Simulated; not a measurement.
# Time and memory for RbMgCl3

```yaml
crystal:
  lattice:
    - [7.0953988298, 0.0, 0.0]
    - [-3.5476994149, 6.1447956366, 0.0]
    - [0.0, 0.0, 11.86949791]
  atoms:
    - { symbol: Rb, position: [0.0, 0.0, 0.0] }
    - { symbol: Rb, position: [0.0, 0.0, 0.5] }
    - { symbol: Rb, position: [0.3333333333, 0.6666666667, 0.75] }
    - { symbol: Rb, position: [0.6666666667, 0.3333333333, 0.25] }
    - { symbol: Mg, position: [0.3333333333, 0.6666666667, 0.11820975] }
    - { symbol: Mg, position: [0.6666666667, 0.3333333333, 0.61820975] }
    - { symbol: Mg, position: [0.6666666667, 0.3333333333, 0.88179025] }
    - { symbol: Mg, position: [0.3333333333, 0.6666666667, 0.38179025] }
    - { symbol: Cl, position: [0.5, 0.0, 0.0] }
    - { symbol: Cl, position: [0.5, 0.5, 0.5] }
    - { symbol: Cl, position: [0.0, 0.5, 0.5] }
    - { symbol: Cl, position: [0.0, 0.5, 0.0] }
    - { symbol: Cl, position: [0.5, 0.5, 0.0] }
    - { symbol: Cl, position: [0.5, 0.0, 0.5] }
    - { symbol: Cl, position: [0.17406679, 0.34813358, 0.25] }
    - { symbol: Cl, position: [0.82593321, 0.17406679, 0.75] }
    - { symbol: Cl, position: [0.34813358, 0.17406679, 0.75] }
    - { symbol: Cl, position: [0.65186642, 0.82593321, 0.25] }
    - { symbol: Cl, position: [0.17406679, 0.82593321, 0.25] }
    - { symbol: Cl, position: [0.82593321, 0.65186642, 0.75] }
kpoints:
  mp_grid: { grid: [5, 5, 3] }
scf:
  occupations: { method: fermi_dirac, width: 0.02 }
hamiltonian:
  xc: r2scan
  pseudopotentials: { kind: paw }
output:
  forces: true
  stress: true
  populations: true
  efg:
    quadrupole_moments_barn: { Rb: 0.1335, Mg: 0.1994, Cl: -0.08112 }
    contact_densities: true
```

```sh
dft run input.yaml --threads 1 --pin off --max-ram 2560MiB --backend cpu --events-out ev --progress --plain --runs-dir out
```

It runs on 1 thread of Arm Neoverse V1 (aarch64; 8 cores open to the job, memory cap 2.5 GiB, no GPU), a shared host with a load of 0.6 a core.

Question: Estimate the wall time and the peak memory.

Answer: About 93 s of wall time (93 s of CPU time) and 1.9 GiB. The run holds 160 valence electrons in 100 bands, about 13129 plane waves a k-point and 10 irreducible k-points, and took 6 SCF iterations. Times on a shared host vary by tens of per cent.
